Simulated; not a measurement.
Infrared modes and screening in WN2 (P-6m2)

Perturbation theory with PBEsol on the PBEsol cell, ground state and force constants on a 9×9×6 mesh. The values are computed, spin-unpolarised, and not measurements.

Space group P-6m2 (No. 187), hexagonal; a = 2.896 Å, c = 3.889 Å in the conventional setting, 9.42 Å³ an atom. W has 6 N at 2.08 Å and 6 W at 2.90 Å; N has 1 N at 1.41 Å and 3 W at 2.08 Å.

```cif
data_structure
_symmetry_space_group_name_H-M 'P-6m2'
_symmetry_Int_Tables_number 187
_cell_length_a 2.8959
_cell_length_b 2.8959
_cell_length_c 3.8891
_cell_angle_alpha 90.000
_cell_angle_beta 90.000
_cell_angle_gamma 120.000
_cell_volume 28.25
loop_
_atom_site_label
_atom_site_type_symbol
_atom_site_symmetry_multiplicity
_atom_site_Wyckoff_symbol
_atom_site_fract_x
_atom_site_fract_y
_atom_site_fract_z
_atom_site_occupancy
W1 W 1 f 0.66667 0.33333 0.50000 1
N1 N 2 g 0.00000 0.00000 0.81876 1
```

Optical modes without the longitudinal term:

| ω (cm⁻¹) | degeneracy | IR intensity, summed over the level ((D/Å)²/amu) |
| --- | --- | --- |
| 563 | 2 | 0.30 |
| 636 | 2 | 0.00 |
| 748 | 1 | 0.20 |
| 1092 | 1 | 0.00 |

All optical modes at Γ are real, from 563 to 1092 cm⁻¹ without the longitudinal term; this says nothing of other wave vectors. The long-range field leaves the highest mode where it is. The program warns that the force constants, and all that is formed from them, aren't settled on this k mesh. Of the real levels 2 are infrared active, the strongest at 563 cm⁻¹.

ε∞: 14.93 along x and y, 11.06 along z. With the ions relaxed, ε⁰ is 15.0 along x and y, 11.1 along z. Born charges, averaged over directions: W +0.11, N -0.06 e.

For comparison, on the r2SCAN cell the mean ε∞ is 13.24 with r2SCAN (ground state on 9×9×6; least gap 1.24 eV), 13.72 with PBE (ground state on 9×9×6; least gap 1.12 eV).

No spin-orbit coupling is included; it can move band edges with weight on the heavy atoms by tenths of an eV.

Time and hardware: 8 timed runs behind this took 1.4 to 33 s of wall time each (median 8.8 s), on 2 threads of Intel Xeon 6975P-C (Granite Rapids). For example: PBE band structure (3 atoms), 1.4 s; r2SCAN single point (3 atoms), 2.5 s; PBE relaxation (3 atoms), 7.1 s; PBEsol relaxation (3 atoms), 7.5 s; r2SCAN relaxation (3 atoms), 10 s; PBEsol phonon run, 21 s. Launch command: `dft run input.yaml --threads 2 --pin off --max-ram 2211MiB --backend cpu --events-out ev --progress --plain --runs-dir out`. Each time covers all that its run computed. The hosts were shared with other jobs. The program was a development build.
